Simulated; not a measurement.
# MgRh: what symmetry allows forces and stress to be

```
CELL_PARAMETERS angstrom
2.87057 0.00000 0.00000
0.00000 2.91675 0.00452
0.00000 0.00452 3.17259
ATOMIC_POSITIONS crystal
Mg 0.91933 0.00000 0.00000
Rh 0.58067 0.50000 0.50000
```

Level of theory: DFT PBEsol, scalar-relativistic, plane waves, PAW.

Plane waves to 420 eV, a k mesh through Γ of 12×12×12 on the computed 2-atom cell and Gaussian smearing (0.10 eV); no spin polarisation.

This distorted cell has space group P2, with 2 operations.

Without a calculation: in which directions can each atom feel a force?

A force must be left unchanged by every operation that keeps its atom in place, so it lies in the space that those operations leave fixed. Atoms that the group maps onto each other feel forces of one size.
```
atom site symmetry operations at the site equivalent to atom allowed force (Cartesian)
 Mg1              2                       2                   1   along (1.00, 0.00, 0.00)
 Rh2              2                       2                   2   along (1.00, 0.00, 0.00)
```

That leaves 2 independent force components of 6, tied by 1 condition that the forces sum to zero, so 1 remains. A relaxation in this cell that keeps the symmetry moves the atoms in these directions alone.

And the stress tensor?

It must be invariant under the point group, which leaves 4 independent components: xz, xy vanish.

Do the computed values obey this?

Yes. Forces (eV/Å):
```
Mg1  3.067  0.000  0.000
Rh2 -3.067  0.000  0.000
```

Stress (GPa, compression positive, xx yy zz yz xz xy): 17.35 32.11 29.36 -0.51 0.00 0.00. The program imposes the same operations on density, forces and stress, so this confirms the analysis and is no independent test of the calculation.

Timing: the PBEsol single point behind this (2 atoms in its input) took 21 s of wall time on one thread (processor not recorded). Launch command: `dft run input.yaml --threads 1 --pin off --max-ram 1331MiB --backend cpu --events-out ev --progress --plain --runs-dir out`. The program was a development build.
